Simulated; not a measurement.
# Relaxing HfPd3

The calculation used DFT PBE, scalar-relativistic, plane waves, PAW. Cutoff 420 eV, Γ-centred k mesh, Gaussian smearing, no spin polarisation in the final step.

The start is a database structure of HfPd3, space group P6_3/mmc (No. 194).

```xyz
16
Lattice="5.5950 0.0000 0.0000 -2.7975 4.8454 0.0000 0.0000 0.0000 9.1920" Properties=species:S:1:pos:R:3 pbc="T T T"
Hf    0.0000    3.2303    2.2980
Hf    2.7975    1.6151    6.8940
Hf    0.0000    0.0000    0.0000
Hf    0.0000    0.0000    4.5960
Pd    2.7975    0.0000    0.0000
Pd    1.3987    2.4227    4.5960
Pd   -1.3987    2.4227    0.0000
Pd    2.7975    0.0000    4.5960
Pd    1.3987    2.4227    0.0000
Pd   -1.3987    2.4227    4.5960
Pd    2.7975    3.2270    2.2980
Pd   -1.3960    4.0362    6.8940
Pd    1.4015    0.8092    2.2980
Pd    0.0000    1.6184    6.8940
Pd    4.1935    0.8092    2.2980
Pd    1.3960    4.0362    6.8940
```

Steps on the 6×6×2 mesh (16 atoms). 5 of 5 steps are shown, and the free energy counts from the last. Trial steps that were taken back and renewals of the plane-wave basis can be among the rows.

```tsv
step	ΔF (meV/atom)	V (Å³/atom)	P (GPa)	largest force component (eV/Å)
1	15.1	15.57	7.54	0.388
2	32.5	17.18	-9.21	0.301
3	0.5	16.26	-0.86	0.040
4	0.2	16.18	0.01	0.000
5	0.0	16.18	-0.01	0.000
```

A final relaxation ran on a 12×12×4 mesh. The relaxed crystal, P6_3/mmc (No. 194):

```cif
data_structure
_symmetry_space_group_name_H-M 'P6_3/mmc'
_symmetry_Int_Tables_number 194
_cell_length_a 5.6697
_cell_length_b 5.6697
_cell_length_c 9.3002
_cell_angle_alpha 90.000
_cell_angle_beta 90.000
_cell_angle_gamma 120.000
_cell_volume 258.91
loop_
_atom_site_label
_atom_site_type_symbol
_atom_site_symmetry_multiplicity
_atom_site_Wyckoff_symbol
_atom_site_fract_x
_atom_site_fract_y
_atom_site_fract_z
_atom_site_occupancy
Hf1 Hf 2 c 0.33333 0.66667 0.25000 1
Hf2 Hf 2 a 0.00000 0.00000 0.00000 1
Pd1 Pd 6 g 0.50000 0.00000 0.00000 1
Pd2 Pd 6 h 0.83099 0.66199 0.25000 1
```

```yaml
Volume_per_atom: 16.18 Å³
Density: 12.77 g/cm³
Energy_over_the_elements: -0.86 eV/atom
Gap_on_the_12×12×4_mesh: 0 eV (a metal)
```

The zero of energy is the elements' standard structures at the same level; no fitted shifts are applied.

The final run used a 12×12×4 mesh on its 16-atom cell and 0.10 eV smearing. The k mesh leaves about 4 meV/atom of noise in metals. Spin–orbit coupling is left out.

A structure relaxed within its symmetry needn't be a true minimum.

Cost: 3 runs of about 5.7 core-minutes in all, on Intel Xeon 6975P-C (Granite Rapids) (shared hosts).